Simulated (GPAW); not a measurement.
TiSi:

```
Ti Si
1.0
     3.79895    0.00000    0.00000
     0.00000    1.80670    2.13948
     0.00000   -1.80670    2.13948
Ti Si
1 1
Direct
  0.00000 0.04484 0.04484
  0.50000 0.55666 0.55666
```

The cell comes from a database or a generator and needn't be the stable form of this composition.

Base run:

| Property | Result |
| --- | --- |
| Program | GPAW 26.7.0 |
| Functional | PBEsol |
| Potentials or basis | PAW data sets generated in the run's folder for this functional |
| Cutoff | 600 eV |
| Basis | pw |
| k mesh | 7 × 10 × 10 |
| Occupations | fermi-dirac, width 0.05 eV |
| Spin | no spin polarisation |
| Hubbard terms | Ti d U = 3 eV |

Its results: pressure -0.5 GPa; largest force 0.051 eV/Å.

The run is repeated on the same cell with these changes: hubbard terms from Ti d U = 3 eV to none. What comes out?

Pressure -4.3 GPa; largest force 0.043 eV/Å.

Caveats: U without spin polarisation on a metal has little footing (some runs); the U is typed as a test and isn't derived for this compound (some runs).

Wall times with 2 atoms in the input: PBEsol+U single point, 44 s; PBEsol band structure, 54 s. They ran on one thread of Arm Neoverse V1. The times give a sense of scale, and aren't a controlled comparison. The hosts were shared, so the times are rough.
